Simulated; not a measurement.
# SiO2 (I-42d): a series of runs

The runs below take SiO2 through single point, with PBE.

All numbers are computed with an electronic-structure code; they aren't measurements. Logs are shortened: lines on timing, memory, paths and dates and some standing lists are left out, and cuts for length are marked.

### 1 The crystal as given

The structure is tetragonal, space group I-42d (No. 122). Conventional cell: a = 4.756 Å, b = 4.756 Å, c = 7.311 Å, α = 90.00°, β = 90.00°, γ = 90.00°. Around Si (site symmetry -4) lie 4 O at 1.57 Å. O (site symmetry 2) is surrounded by 2 Si at 1.57 Å.

The cell comes from a database or a generator and needn't be the stable form of this composition.

### 2 Single point, PBE, 13.78 Å³/atom

Input file input.yaml:

```yaml
crystal:
  lattice:
    - [-2.3781988442, 2.3781988442, 3.6556712422]
    - [2.3781988442, -2.3781988442, 3.6556712422]
    - [2.3781988442, 2.3781988442, -3.6556712422]
  atoms:
    - { symbol: Si, position: [0.75, 0.25, 0.5] }
    - { symbol: Si, position: [0.0, 0.0, 0.0] }
    - { symbol: O, position: [0.875, 0.02821387, 0.65321387] }
    - { symbol: O, position: [0.77821387, 0.125, 0.15321387] }
    - { symbol: O, position: [0.97178613, 0.625, 0.84678613] }
    - { symbol: O, position: [0.375, 0.22178613, 0.34678613] }
hamiltonian:
  xc: pbe
  pseudopotentials: { kind: paw }
kpoints:
  mp_grid: { grid: [7, 7, 7] }
scf:
  occupations: { method: fermi_dirac, width: 0.05 }
output:
  forces: true
  stress: true
  eigenvalues: true
  write_density: true
  write_potential: true
  elf: true
  volumetric_format: npy
```

Potentials or basis: built-in PAW.

Started as:

```sh
$ dft run input.yaml --threads 2 --pin off --max-ram 5632MiB --backend cpu --events-out ev --progress --plain --runs-dir out
```

The program printed:

```text
Warning: RAYON_NUM_THREADS=2 ignored (pool sized by the plan → 2); use --threads N
Engine: dft, aarch64-unknown-linux-gnu
Pseudopotentials: kind: paw
Pseudopotential: Si, paw, valence charge 4, recommended cutoff 420 eV (normal), Si.paw
Pseudopotential: O, paw, valence charge 6, recommended cutoff 420 eV (normal), O.paw
Functional definition: PBE
  parameter kappa = 0.804
  parameter beta = 0.06672455060314922
  exchange = pbe_x(kappa = kappa, mu = beta*pi^2/3)
  correlation = pbe_c(beta = beta)
Crystal: 6 atoms, lattice volume = 82.703 Å³
Basis set: ecut = 420 eV, 1597 PW (Γ), exchange–correlation on 72×72×72 points (8 copies of the dense FFT grid, shifted against one another)
Bands: 22, of which v1, the nominal top of the filled ones, is band 16 counted from 1 (15 counted from 0)
Symmetry: 8 space group operations
Space group: I-42d (ITA 122), of the structure as read, at distance tolerance 4.4e-5 Å
k-points: 40 of 343 (time reversal used)
Non-local potential: Si, projectors of the file, l = 0: 2, l = 1: 2, l = 2: 2
Non-local potential: O, projectors of the file, l = 0: 2, l = 1: 2, l = 2: 1
PAW form: soft (Blöchl's): semilocal exchange-correlation on the pseudo side does not see the compensation charge
PAW one-centre angular grid: Si, 110 points (default); XC on 64 Gauss nodes
PAW one-centre angular grid: O, 110 points (default); XC on 64 Gauss nodes
Initial density: superposition of atomic densities (neutral atoms: chi_scale 0, normalization atom), corrected by the library's trained network
Initial wavefunctions: pseudopotential atomic-orbital guess
Functional: x = pbe(κ = 0.804, μ = 0.2195149727645171), c = pbe(β = 0.06672455060314922)
SCF iter   1: F=—  HF=-3547.624894 eV  |F-HF|=—  |Δ(HF+E_count)|=         —  Δρ=1.12e-3  dr2=2.73e-4  ethr=1.77e-3  ⟨swp⟩=6.9  Hψ=5243  notcnv=0  defer=6
preconditioner: auto → none  [insulator: Δε(μ)=6.288 eV  Ē_g=17.426 eV  σ=0.050 eV  W_gap=1.00  n_scr=14 (ndim 8)  ℏωp=23.1 eV  f_vac=0.235  D(μ)=0.00/eV (n_scr^D=0)  ε∞_Penn≈2.8]
SCF iter   2: F=—  HF=-3547.627600 eV  |F-HF|=—  |Δ(HF+E_count)|=   2.71e-3  Δρ=6.36e-4  dr2=9.16e-5  ethr=8.54e-7  ⟨swp⟩=2.8  Hψ=2096  notcnv=0  defer=16
SCF iter   3: F=—  HF=-3547.628047 eV  |F-HF|=—  |Δ(HF+E_count)|=   4.46e-4  Δρ=2.28e-4  dr2=1.39e-5  ethr=2.86e-7  ⟨swp⟩=2.0  Hψ=1401  notcnv=0  defer=16
SCF iter   4: F=—  HF=-3547.628118 eV  |F-HF|=—  |Δ(HF+E_count)|=   7.12e-5  Δρ=6.07e-5  dr2=1.76e-6  ethr=4.35e-8  ⟨swp⟩=2.0  Hψ=1452  notcnv=0  defer=16
SCF iter   5: F=—  HF=-3547.628117 eV  |F-HF|=—  |Δ(HF+E_count)|=   6.99e-7  Δρ=2.49e-5  dr2=2.17e-7  ethr=5.51e-9  ⟨swp⟩=2.9  Hψ=1584  notcnv=0  defer=16
SCF iter   6: F=-3547.628117 eV  HF=-3547.628117 eV  |F-HF|=7.58e-10  |Δ(HF+E_count)|=   1.65e-8  Δρ=2.53e-6  dr2=2.35e-9  ethr=3.13e-10  ⟨swp⟩=13.5  Hψ=6516  notcnv=0
SCF 1 converged in 6 iterations: F = -3547.628117 eV  dr2 = 2.35e-9
SCF converged after 6 iterations
Free energy (F): -3547.628117 eV
Harris-Foulkes:  -3547.628117 eV  (|F-HF|=7.58e-10)
Internal energy: -3547.628117 eV  (E = F + TS)
E sigma→0 (E₀):  -3547.628117 eV
Fermi energy:    4.688501 eV
--- Per-component energies (eV) ---
  E_band       = -173.557925
  E_kinetic    = 817.294105
  E_local      = -2313.141084  (includes V_loc(G=0)·N_el)
  E_nonlocal   = 244.455851
  E_hartree    = 855.826501
  E_xc         = -411.662570
  E_vxc        = -478.155472  (∫ρ·V_xc dr)
  E_paw        = -1664.795142  (= ΣΔE_a)
  E_vpaw       = -155.675369  (= ΣTr[D̂ρ^β])
  E_aug_tail   = 0.010523  (compensation charges beyond the density's cutoff)
  E_ewald      = -1075.616301
  E_smearing   = -0.000000  (= −TS)
  E_closure    = -0.000000  (closes the sum)
  Σ components = -3547.628117   (vs F -3547.628117, Δ=0.00e0)
--- Forces (eV/Å), atoms counted from 1 ---
  atom   1  Si    -0.00000000    -0.00000000     0.00000000
  atom   2  Si     0.00000000     0.00000000    -0.00000000
  atom   3  O     -1.33443427    -0.00000000     0.00000000
  atom   4  O      0.00000000    -1.33443427    -0.00000000
  atom   5  O      0.00000000     1.33443427     0.00000000
  atom   6  O      1.33443427    -0.00000000    -0.00000000
  max |Σ_I F_I| component: 2.01e-16 eV/Å
--- Stress (GPa, compression-positive) ---
       21.341091       0.000000      -0.000000
        0.000000      21.341091      -0.000000
       -0.000000      -0.000000      19.630289
  P = ⅓ Tr σ = 20.7708 GPa (207.708 kbar)
--- Band table (eV; the first three rows and the last of 40) ---
  k-point 0: bands = ["-18.1930", "-15.8968", "-15.8371", "-15.8371", "-7.9939", "-4.2522", "-4.2522", "-4.1076", "-1.2503", "-1.0236", "-0.2735", "-0.2735", "-0.2621", "0.7297", "1.4678", "1.4678", "7.7550", "10.6312", "12.7032", "12.7032", "13.3341", "13.8154"]
  k-point 1: bands = ["-18.0999", "-15.9943", "-15.9025", "-15.8508", "-7.7681", "-4.4386", "-4.1484", "-3.9647", "-1.3236", "-0.9286", "-0.5237", "-0.3397", "-0.2791", "0.7333", "1.3922", "1.4097", "8.2005", "10.9552", "12.2926", "12.4802", "13.3989", "13.6286"]
  k-point 2: bands = ["-17.8306", "-16.3957", "-15.9176", "-15.8826", "-7.1661", "-4.8641", "-3.8860", "-3.7351", "-1.4894", "-0.9886", "-0.7462", "-0.5796", "-0.2132", "0.6977", "1.2250", "1.2501", "9.3024", "11.6656", "12.0126", "12.0234", "13.2407", "13.6379"]
  k-point 39: bands = ["-17.2602", "-17.1562", "-15.8857", "-15.8709", "-5.9183", "-5.6904", "-3.6543", "-3.5964", "-1.5274", "-1.2808", "-0.9455", "-0.5743", "-0.1803", "-0.0188", "1.0641", "1.1849", "10.8207", "10.8339", "11.9251", "12.2305", "13.7757", "14.2918"]
```

It took 4.3 s on 2 threads of Arm Neoverse V2, shared host; peak memory 0.3 GiB.

What came out:

```
Free energy            : -3547.6281 eV
Pressure               : 20.8 GPa
Largest force          : 1.334 eV/Å
Band gap on the k mesh : 6.29 eV, direct
```

Caveat: odd divisions of the mesh miss points on the zone boundary, where band edges often lie, so the gap on the mesh can be too wide; the pressure holds a Pulay correction of +0.5 GPa for the finite cutoff; forces of over 1 eV/Å show positions far from the minimum, so gaps and moduli don't describe the material at rest.

### 3 Single point, PBE, 14.36 Å³/atom

Edit input.yaml of step 2 so:

```diff
@@ -2,5 +2,5 @@
   lattice:
-    - [-2.3781988442, 2.3781988442, 3.6556712422]
-    - [2.3781988442, -2.3781988442, 3.6556712422]
-    - [2.3781988442, 2.3781988442, -3.6556712422]
+    - [-2.4277446534, 2.4277446534, 3.6556712422]
+    - [2.4277446534, -2.4277446534, 3.6556712422]
+    - [2.4277446534, 2.4277446534, -3.6556712422]
   atoms:
@@ -23,5 +23 @@
   eigenvalues: true
-  write_density: true
-  write_potential: true
-  elf: true
-  volumetric_format: npy
```

Potentials or basis: built-in PAW.

Started as:

```sh
$ dft run input.yaml --threads 2 --pin off --max-ram 5632MiB --backend cpu --events-out ev --progress --plain --runs-dir out
```

Run time: 2.9 s. Hardware: 2 threads of Arm Neoverse V2, shared host; peak memory 0.29 GiB.

It converged, with:

```
Free energy            : -3547.9909 eV
Pressure               : 11.9 GPa
Largest force          : 0.769 eV/Å
Band gap on the k mesh : 6.12 eV, direct
```

Caveat: odd divisions of the mesh miss points on the zone boundary, where band edges often lie, so the gap on the mesh can be too wide; the pressure holds a Pulay correction of +0.5 GPa for the finite cutoff.
